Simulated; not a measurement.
Calculated gradients around a point defect for ZnS with Mg replacing Zn

Defect: Mg replacing Zn, neutral cell, 32 atoms; a supercell of ZnS (space group P6_3mc) built from a structure deposited in the COD, with the ions relaxed around the defect (PBE).

Space group P3m1 (No. 156); a = 7.6454, c = 12.5200 Å, γ = 120.00°.

| site | Wyckoff | site symmetry | x | y | z |
| --- | --- | --- | --- | --- | --- |
| Zn1 | 3d | .m. | 0.8326 | 0.6652 | 0.9984 |
| Zn3 | 1b | 3m. | 0.3333 | 0.6667 | 0.0004 |
| Zn5 | 3d | .m. | 0.8324 | 0.6649 | 0.5016 |
| Zn7 | 1b | 3m. | 0.3333 | 0.6667 | 0.5000 |
| Mg | 1a | 3m. | 0.0000 | 0.0000 | 0.2510 |
| Zn10 | 3d | .m. | 0.9996 | 0.4998 | 0.2500 |
| Zn13 | 3d | .m. | 0.1669 | 0.8331 | 0.7501 |
| Zn16 | 1c | 3m. | 0.6667 | 0.3333 | 0.7496 |
| S17 | 3d | .m. | 0.8295 | 0.6590 | 0.1848 |
| S19 | 1b | 3m. | 0.3333 | 0.6667 | 0.1877 |
| S21 | 3d | .m. | 0.8332 | 0.6664 | 0.6882 |
| S23 | 1b | 3m. | 0.3333 | 0.6667 | 0.6870 |
| S25 | 1a | 3m. | 0.0000 | 0.0000 | 0.4441 |
| S26 | 3d | .m. | 0.9998 | 0.4999 | 0.4376 |
| S29 | 3d | .m. | 0.1668 | 0.8332 | 0.9375 |
| S32 | 1c | 3m. | 0.6667 | 0.3333 | 0.9358 |

One atom of each set is listed.

Computed with an electronic-structure code: DFT, PBE, plane waves and PAW, scalar-relativistic, 420 eV cutoff, Γ-centred 3×3×2 k-points, Fermi–Dirac smearing 0.01 eV.

V_zz is the principal component of the electric field gradient with the largest magnitude, η = (V_xx − V_yy)/V_zz and C_Q = eQV_zz/h.

Moments used: Q(25Mg) = 199.4 mb; Q(33S) = -69.40 mb; Q(67Zn) = 122.0 mb.

The last gradient column comes from a run on the pure host: its own cell of 8 atoms at the same lattice, PBE, 10×10×3 k-points, ions relaxed with PBE. Small differences can come from the two k-meshes.

Question: What gradients do the nuclei at and around the defect feel?

Answer: The run is not spin-polarised.

```
site  atoms alike  distance (Å)  to the next image (Å)  V_zz (10²¹ V/m²)     η  C_Q (MHz)  V_zz (η) in the pure host
  Mg            1          0.00                   7.65            -0.037  0.00     -0.179           Zn -0.007 (0.00)
 S17            3          2.41                   5.86             -4.71  0.07       7.91                0.11 (0.00)
 S25            1          2.42                   8.02             -4.22  0.00       7.08                0.18 (0.00)
Zn10            3          3.82                   3.82             -0.44  0.92      -1.31              -0.007 (0.00)
 Zn5            3          3.84                   6.62             -0.28  0.24     -0.832                0.15 (0.00)
 Zn1            3          3.86                   6.63             -0.24  0.14     -0.709                0.15 (0.00)
 S26            3          4.48                   4.48              0.36  0.29     -0.597                0.18 (0.00)
 S19            1          4.48                   4.48              0.20  0.00     -0.328                0.11 (0.00)
 S29            3          4.50                   7.03              0.17  0.46     -0.287                0.18 (0.00)
 Zn7            1          5.40                   5.40              0.10  0.00      0.296                0.15 (0.00)
 Zn3            1          5.42                   5.42              0.12  0.00      0.364                0.15 (0.00)
 S21            3          5.90                   7.39             -0.34  0.52      0.563                0.11 (0.00)
 S23            1          7.02                   7.02              0.17  0.00     -0.283                0.11 (0.00)
Zn16            1          7.64                   7.64             -0.14  0.00     -0.413              -0.007 (0.00)
```

The nearest sites are listed, then the nearest (where missing) and the farthest of each element: 14 of 16 sites, with |V_zz| up to 0.13 on the others.

Against the pure host, among the host's own atoms, the gradient tensor moves most on S17 at 2.41 Å, by 4.67 along its most changed direction (V_zz from 0.11 to -4.71, now along another axis); on Zn16, the farthest listed (7.64 Å), it moves by 0.13. On S17, Zn5, Zn1 and S21 the largest value lies along another axis than in the host, so the two V_zz can't be compared directly. On S25 the defect's part outweighs the host's, and V_zz turns sign along the same axis.

The impurity has 4 S at 2.41–2.42 Å.

The defect repeats with the cell of 32 atoms, so it feels its images. Zn10, S26, S19, Zn7, Zn3, S23 and Zn16 lie about as near to a second image as to the first, so V_zz and η there (zeros too) aren't those beside a lone defect. The relaxation keeps the site symmetry 3m of the start, so the impurity can move only along its axis; a start off the site could end lower. Where η is near 1 the sign of V_zz means little.

Cost: of two timed runs behind this (inputs of 8 to 32 atoms), the shorter took 65 s of wall time and the longer 3.8 min, on one thread of Arm Neoverse N1 or Arm Neoverse V2. Launch command: `dft run input.yaml --threads 1 --pin off --max-ram 3072MiB --backend cpu --events-out ev --progress --plain --runs-dir out`. The machines were shared, so the times are rough. The program was a development build.
